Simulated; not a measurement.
Density of states of a Ti3AlC2 cell (a random packing after short dynamics, relaxed), per eV and atom, broadened by Gaussian smearing of width 0.1 eV and averaged over bins of 0.3 eV, from 8 eV under the Fermi level at most up to where the solved bands end.

Level of theory: DFT PBEsol, scalar-relativistic, plane waves, PAW.

Settings: cutoff 420 eV, Γ-centred mesh 5×5×6 on the computed 24-atom cell, Gaussian smearing of 0.10 eV; no spin polarisation.

```xyz
24
Lattice="7.1875 0.0004 0.0756 0.0151 6.8076 -0.1250 0.0953 -0.1313 6.0882" Properties=species:S:1:pos:R:3 pbc="T T T"
Ti    3.7132    5.3986    0.6589
Ti    6.5350    4.2842    3.3283
Ti    1.9424    4.5174    4.3497
Ti    4.0750    6.0726    3.4395
Ti    4.3972    3.2593    4.6303
Ti    1.8514    3.5844    0.9281
Ti    4.4197    2.3579    1.6707
Ti    0.1706    6.3356    4.8654
Ti    2.3830    0.7040    5.9374
Ti    6.3246    4.3571    0.5364
Ti    2.2134    1.7153    3.1970
Ti    1.2884    6.1617    2.0876
Al    7.1406    1.7399    1.2764
Al    0.3335    2.4186    4.9558
Al    5.0201    0.5360    5.6902
Al    6.0698    1.1380    3.3698
C     5.5648    2.5057    0.0486
C     2.4253    2.6060    5.1741
C     4.7565    4.3795    2.2822
C     1.3366    5.4153    0.1735
C     3.3075    0.4098    1.7551
C     2.0809    6.6182    3.9378
C     5.4245    5.2345    5.1145
C     3.3064    4.0782    2.5159
```

| E − E_F (eV) | total | Ti 3d | C 2p | Al 3p | Ti 4s |
| --- | --- | --- | --- | --- | --- |
| -7.90 | 0.014 | 0.003 | 0.003 | 0.000 | 0.001 |
| -7.60 | 0.001 | 0.000 | 0.000 | 0.000 | 0.000 |
| -7.30 | 0.134 | 0.013 | 0.019 | 0.027 | 0.013 |
| -7.00 | 0.142 | 0.017 | 0.021 | 0.019 | 0.013 |
| -6.70 | 0.144 | 0.023 | 0.045 | 0.019 | 0.010 |
| -6.40 | 0.197 | 0.035 | 0.062 | 0.026 | 0.013 |
| -6.10 | 0.163 | 0.030 | 0.055 | 0.023 | 0.013 |
| -5.80 | 0.158 | 0.030 | 0.074 | 0.014 | 0.016 |
| -5.50 | 0.359 | 0.069 | 0.192 | 0.020 | 0.039 |
| -5.20 | 0.258 | 0.052 | 0.129 | 0.019 | 0.028 |
| -4.90 | 0.351 | 0.077 | 0.169 | 0.029 | 0.037 |
| -4.60 | 0.381 | 0.095 | 0.177 | 0.041 | 0.030 |
| -4.30 | 0.450 | 0.120 | 0.219 | 0.043 | 0.031 |
| -4.00 | 0.534 | 0.153 | 0.263 | 0.051 | 0.030 |
| -3.70 | 0.595 | 0.186 | 0.292 | 0.054 | 0.025 |
| -3.40 | 0.627 | 0.210 | 0.307 | 0.051 | 0.022 |
| -3.10 | 0.614 | 0.220 | 0.301 | 0.043 | 0.017 |
| -2.80 | 0.588 | 0.223 | 0.281 | 0.042 | 0.012 |
| -2.50 | 0.500 | 0.213 | 0.194 | 0.053 | 0.011 |
| -2.20 | 0.467 | 0.216 | 0.154 | 0.059 | 0.013 |
| -1.90 | 0.531 | 0.259 | 0.155 | 0.072 | 0.017 |
| -1.60 | 0.536 | 0.281 | 0.125 | 0.085 | 0.016 |
| -1.30 | 0.506 | 0.306 | 0.067 | 0.080 | 0.025 |
| -1.00 | 0.551 | 0.384 | 0.053 | 0.061 | 0.022 |
| -0.70 | 0.658 | 0.502 | 0.050 | 0.049 | 0.023 |
| -0.40 | 0.619 | 0.481 | 0.044 | 0.042 | 0.019 |
| -0.10 | 0.573 | 0.452 | 0.042 | 0.034 | 0.016 |
| 0.20 | 0.602 | 0.481 | 0.041 | 0.032 | 0.015 |
| 0.50 | 0.536 | 0.424 | 0.042 | 0.026 | 0.013 |
| 0.80 | 0.629 | 0.504 | 0.050 | 0.028 | 0.013 |

The columns after the total are the largest Löwdin projections on the valence shells of the potentials, so they needn't add up, and the weight of a shell that a potential lacks goes to other orbitals. The cell has no gap on the mesh.

Cost: 2 runs of about 7.1 core-minutes in all (earlier runs that led there not counted), on AMD EPYC 9R45 (Zen 5) (shared hosts).